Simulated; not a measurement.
Crystal: ZrPbO3.

```
Pb Zr O
1.0
     4.20893    0.00000    0.00000
     0.00000    4.20893    0.00000
     0.00000    0.00000    4.20893
Pb Zr O
1 1 3
Direct
  0.50000 0.50000 0.50000
  0.00000 0.00000 0.00000
  0.00000 0.50000 0.00000
  0.00000 0.00000 0.50000
  0.50000 0.00000 0.00000
```

The cell is a database's computed one.

- Program: an electronic-structure code
- Task: single point
- Functional: PBE
- Potentials or basis: all-electron LAPW, scalar-relativistic
- Cutoff: 343 eV (chosen from the basis error)
- Basis error allowed: 0.001 eV/atom
- k mesh: 6 × 6 × 6
- Occupations: fermi-dirac, width 0.05 eV
- Spin: no spin polarisation

On this cell: pressure -2.4 GPa; largest force zero by symmetry; band gap on the k mesh 2.28 eV, indirect (least direct gap 2.42 eV).

The same run follows on a disturbed copy (atoms moved at random, drawn with an rms of 0.05 Å):

```
Pb Zr O
1.0
     4.20893    0.00000    0.00000
     0.00000    4.20893    0.00000
     0.00000    0.00000    4.20893
Pb Zr O
1 1 3
Cartesian
  2.1019 2.1062 2.1080
  -0.0149 0.0194 0.0196
  -0.0338 2.0994 0.0103
  0.0456 0.0387 2.0588
  2.1049 0.0135 0.0383
```

Task: What changes?

Result: The energy moves by +6.7 meV/atom; pressure -2.1 GPa; largest force 0.837 eV/Å; band gap on the k mesh 2.28 eV, indirect (least direct gap 2.43 eV).

Forces on the atoms (eV/Å):
```
Pb  -0.055 -0.058 -0.078
Zr   0.100 -0.163 -0.374
O    0.027  0.334 -0.181
O   -0.029 -0.065  0.834
O   -0.043 -0.048 -0.201
```

Stress tensor (GPa, compression positive):
```
-2.19 -0.02 -0.01
-0.02 -2.23 -0.04
-0.01 -0.04 -1.87
```

Caveats: spin-orbit coupling is left out, which as a rule narrows the gap of such compounds by several tenths of an eV.

A k mesh can miss the band edges.

Run times: of two timed runs behind this (PBE single point; inputs of 5 atoms), the shorter took 9 s of wall time and the longer 1.7 min, on 4 threads of Arm Neoverse V2. Launch command: `dft run input.yaml --threads 4 --pin off --max-ram 12288MiB --backend cpu --events-out ev --progress --plain --runs-dir out`. The hosts were shared, and the program was a development build.
